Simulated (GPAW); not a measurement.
Input of a GPAW 26.7.0 run:

Contents of run.py:

```python
from ase import Atoms
from ase.dft.bandgap import bandgap
from ase.io import write
from ase.units import GPa
from gpaw import GPAW, PW

atoms = Atoms(['W', 'O', 'O', 'O'],
              cell=[[3.80620475, 0.0, 0.0],
                    [0.0, 3.80620475, 0.0],
                    [0.0, 0.0, 3.80620475]],
              scaled_positions=[[0.0, 0.0, 0.0],
                                [0.5, 0.0, 0.0],
                                [0.0, 0.5, 0.0],
                                [0.0, 0.0, 0.5]],
              pbc=True)

calc = GPAW(mode=PW(600),
            xc='LDA',
            kpts={'size': (6, 6, 6), 'gamma': True},
            occupations={'name': 'fermi-dirac', 'width': 0.05},
            nbands=30,
            maxiter=120,
            txt='gpaw.txt')
atoms.calc = calc
energy = atoms.get_potential_energy()
forces = atoms.get_forces()
stress = atoms.get_stress()
calc.write('gs.gpw')
write('result.traj', atoms)
print(f'Energy: {energy:.6f} eV')
print('Forces (eV/A):')
print(forces.round(4))
print('Stress (GPa):', (stress / GPa).round(3))
print('Fermi level:', round(calc.get_fermi_level(), 4), 'eV')
print(f'Gap: {bandgap(calc)[0]:.4f} eV, direct: {bandgap(calc, direct=True)[0]:.4f} eV')
```

Potentials or basis: the program's PAW data sets (release 1.2.1) made for this functional, pw.

Command:

```console
$ OMP_NUM_THREADS=1 python run.py
```

(1) Estimate the band gap on the k mesh.

(2) What does it give for the pressure?

Results:

(1) 0.50 eV, indirect (least direct gap 1.57 eV).

(2) -13.3 GPa.

Caveat: the cutoff is short for stress and forces, so pressures can be off by a GPa or more; spin-orbit coupling is left out, which moves the levels of the heavy elements.

A run of the LDA single point behind this (4 atoms in its input) took 44 s on one thread of Intel Xeon at 2.5 GHz (Skylake/Cascade Lake). The host was shared with other jobs, which can slow a run.
